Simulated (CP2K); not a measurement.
# MnPd under changes of volume

One of the cells (14.837 Å³/atom); the others are scaled copies at fixed shape and fractional positions:

```
Pd Mn
1.0
     2.87700    0.00000    0.00000
     0.00000    2.87700    0.00000
     0.00000    0.00000    3.58500
Pd Mn
1 1
Direct
  0.50000 0.50000 0.50000
  0.00000 0.00000 0.00000
```

| Item | Value |
| --- | --- |
| Program | CP2K 2026.2 |
| Functional | PBE |
| Potentials or basis | GTH_POTENTIALS Pd GTH-PBE-q18, Mn GTH-PBE-q15; TZVP-MOLOPT-SR-GTH basis |
| Density cutoff | 6803 eV |
| k mesh | 9 × 9 × 8 |
| Occupations | fermi-dirac, width 0.05 eV |
| Spin | collinear spin, ferromagnetic start |
| Starting moments | [0.0, 4.0] μB |

```tsv
volume (Å³/atom)	energy over the lowest point (meV/atom)	pressure (GPa)	moment (μB per cell)
13.947	59.65	15.4	4.36
14.243	34.88	11.4	4.38
14.540	17.28	7.7	4.40
14.837	?	?	?
15.133	0.42	1.5	4.44
15.430	0.00	-1.1	4.46
15.727	4.10	-3.4	4.47
```

Problem. What does the run at 14.837 Å³/atom give?

Solution. Energy over the lowest point 5.89 meV/atom; pressure 4.4 GPa; moment 4.42 μB per cell.

Worked out: A Birch-Murnaghan fit of order 3 (a polynomial in V^(-2/3)) to the other rows has its minimum at 15.31 Å³/atom with B0 = V·E''(V) = 133 GPa and B' = 4.8 at fixed shape and positions, which overstates the stiffness. It gives 5.98 meV/atom at 14.837 Å³/atom, against the run's 5.89, and -dE/dV = 4.5 GPa, against 4.4. A straight line through the other rows of the moment, of slope 0.0638 μB per Å³/atom, gives 4.42 μB, against the run's 4.42.

Energies are extrapolated to zero smearing.

Caveats: the basis of atomic orbitals isn't converged, which shifts pressures, moduli and gaps.

Time and hardware: 7 timed runs behind this (PBE single point; inputs of 2 atoms) took 2.6 to 3.9 min of wall time each (median 2.8 min), on one thread of AMD EPYC 7R43 (Zen 3). Launch command: `OMP_NUM_THREADS=1 cp2k.psmp -i mnpd_eos.inp -o mnpd_eos.out`. The hosts were shared with other jobs, which can slow a run.
